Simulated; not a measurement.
# One input on several machines: PBE, a 4×3×3 supercell of CsAgCl2 (Cmcm), with one vacancy

All times were clocked for whole runs of the program, start-up included, one run at a time with no other job on the machine: a node with four NVIDIA GB300 Max-Q cards and 144 Grace (Neoverse V2) cores; a node with four NVIDIA GB200 cards and 144 Grace (Neoverse V2) cores; a node with eight NVIDIA H100 80GB cards and 96 AMD EPYC 7R13 cores; an Intel Xeon 6975P-C node (Granite Rapids, 96 cores, 192 hardware threads, 360 GiB). Times and memory are rounded to two significant figures, and ratios are formed from the unrounded values. A row is a single run, so small differences between rows aren't established. System services beside the runs took up to 5 cores (rounded up). Runs with a thread on every core shared the cores with them. Precision is the program's default, which can work at lower precision in parts of a run. Card memory is the largest of readings taken every 0.4 s, so short peaks can be missed, and it isn't given for runs under about 3 s. It shows what a run took, which needn't be the least that it can run in: the program holds more work at once where threads and free memory allow.

Commands are shown without the flags for output files and display.

- atoms: 287
- valence electrons: 3005
- cell volume: 8659 Å³
- cutoff (chosen by the program): 420 eV
- k mesh: 1×2×1
- k points solved: 2
- symmetry operations used (translations within a supercell counted): 2
- plane waves at Γ: 169239
- dense FFT grid: 125×200×120
- bands at the start: 1535
- spin: none
- first density: atoms corrected by the program's trained network

Input:

```yaml
crystal:
  lattice:
    - [8.841080, -38.577316, 0.000000]
    - [6.630810, 28.932987, 0.000000]
    - [0.000000, 0.000000, 16.924509]
  atoms:
    - { symbol: Cs, position: [0.103874, 0.194835, 0.083333] }
    - { symbol: Cs, position: [0.146126, 0.138499, 0.250000] }
    - { symbol: Ag, position: [0.199853, 0.066863, 0.250000] }
    # ... 283 more atoms, left out here ...
    - { symbol: Cl, position: [0.982731, 0.689692, 0.916667] }
kpoints:
  mp_grid: { grid: [1, 2, 1] }
hamiltonian:
  xc: pbe
scf:
  occupations: { method: fermi_dirac, width: 0.05 }
  n_extra_bands: 32
  lower_state_search: standard
output: { forces: true, stress: true, eigenvalues: true }
```

```
           machine share                                           command  wall time  SCF clock  outside it  CPU time  SCF iterations  threads  the cards share  host memory (GiB)  fullest card (GiB)                       remarks
               1 × GB300  dft run input.yaml --backend cuda --devices 1       20 s       18 s       1.7 s      59 s              14       72                                 4.1                 110                              
                1 × H100  dft run input.yaml --backend cuda --devices 1       19 s       16 s       2.5 s      52 s              14       48                                 3.0                  62  card 62 of 80 GiB; slots 2→1
               2 × GB300  dft run input.yaml --backend cuda --devices 2       14 s       11 s       2.5 s      52 s              14     2×72         k points                8.5                  58          closing search 2.3 s
   96 threads, EPYC 7R13               dft run input.yaml --backend cpu    2.9 min    2.8 min       3.9 s     4.0 h              14       96                                 110                                                  
96 threads, Xeon 6975P-C               dft run input.yaml --backend cpu       75 s       73 s       2.2 s    97 min              14       96                                 110                                   workers unbound
```

The SCF clock is the program's own. It runs from the start of the first SCF loop to the final result and holds forces, stress, later SCFs and response steps. Outside it lie start-up, exit and the set-up ahead of the first loop, which depends on the cell and the method.

SCF iterations are those that the program logged, summed over all steps and exchange cycles of a run; an SCF made in search of a lower state can go uncounted.

«slots a→b»: to fit the memory the program cut the eigensolver solves (one k point and spin each) that it holds at once from a to b, which trades time for memory. «closing search a s»: at the SCF's close the program searches for levels that the SCF missed, which took a s of the SCF clock (told where that is 15 % of it or more). «card a of b GiB» or «host a of b GiB»: the run took three quarters or more of a card's memory (or the program reckoned to fill 85 % of what was free), or 60 % or more of the host memory that it had. The program fits its work to the free memory, so such a run may be limited by memory even where its log doesn't say so. «workers unbound»: the program didn't bind its workers to cores in this run. Rows whose remarks tell of memory aren't like for like with rows without. Of long logs only the start and the end were kept, so a limit that memory set in between can be missed. Threads written as a×b are a pools of b host workers, as the log lists them; the log's own count of threads can differ.

The machines don't compute alike at the default precision: the logs show emulated matrix products on GB200 and GB300, and some doubles held as pairs of floats on GB300.

Among these rows the slowest by wall time (96 threads, EPYC 7R13) takes 12 times as long as the fastest (2 × GB300). Up to 18 % of a wall time lies outside the SCF clock (2 × GB300), so the wall times show the speed at the clocked work only in part. On the SCF clock alone the slowest (96 threads, EPYC 7R13) takes 15 times as long as the fastest (2 × GB300).

**Question.** How long does the same input take on 2 × GB200 (dft run input.yaml --backend cuda --devices 2)?

**Answer.** 8.2 s, in 14 SCF iterations, 0.59 times the time on 2 × GB300; peak host memory 8.2 GiB, 58 GiB on the fullest card. Of the wall time 5.3 s is on the SCF clock and 2.9 s outside. On the SCF clock alone it is 0.46 times that on 2 × GB300 (5.3 s against 11 s). The cards share k points, with 2 pools of 72 host workers by the log's list (its own count of threads can differ). The gap on the SCF clock between 2 × GB300 and 2 × GB200 (11 s against 5.3 s) wasn't traced.
